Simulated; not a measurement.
**Could ScAl exist in this structure?**

Plane-wave DFT with scalar-relativistic PAW potentials. The crystal relaxes under PBE to Pm-3m with a = 3.379 Å, 19.29 Å³/atom. No spin polarisation. Whether it is the stable form of this composition wasn't checked.

```
CELL_PARAMETERS angstrom
3.37910 0.00000 0.00000
0.00000 3.37910 0.00000
0.00000 0.00000 3.37910
ATOMIC_POSITIONS crystal
Sc 0.50000 0.50000 0.50000
Al 0.00000 0.00000 0.00000
```

Test it against the elements, against displacements at the zone centre and against strain.

- Energy over the elements: -0.448 eV/atom (PBE, standard states in the same functional, gases uncorrected)
- Optical modes at Γ: all 3 real, at 289 cm⁻¹ (PBEsol, no gap at this level, so no LO-TO term)
- Least eigenvalue of the elastic tensor: 22 GPa (PBEsol, smearing 0.15 eV on a cell relaxed with it; where the run has no gap this value hangs on mesh and smearing)

It passes all three tests. So it is a local minimum against everything tried and bound against the elements. Modes at other wave vectors, other structures and decomposition into other compounds weren't tested here. The modes and the tensor belong to cells relaxed at their own level (18.76 Å³/atom for the tensor), not to the cell shown.

Time and hardware: 7 timed runs behind this needed 0.42 to 51 s of wall time each (median 8.8 s), on 1 to 4 threads of AMD EPYC 7R43 (Zen 3) or Intel Xeon at 2.7 GHz (where recorded). For example: PBE cell relaxation, 4.8 s on 2 threads; PBEsol elastic-constant run, 51 s on one thread. Each time covers all that its run computed. Some hosts were shared, and the program was a development build.
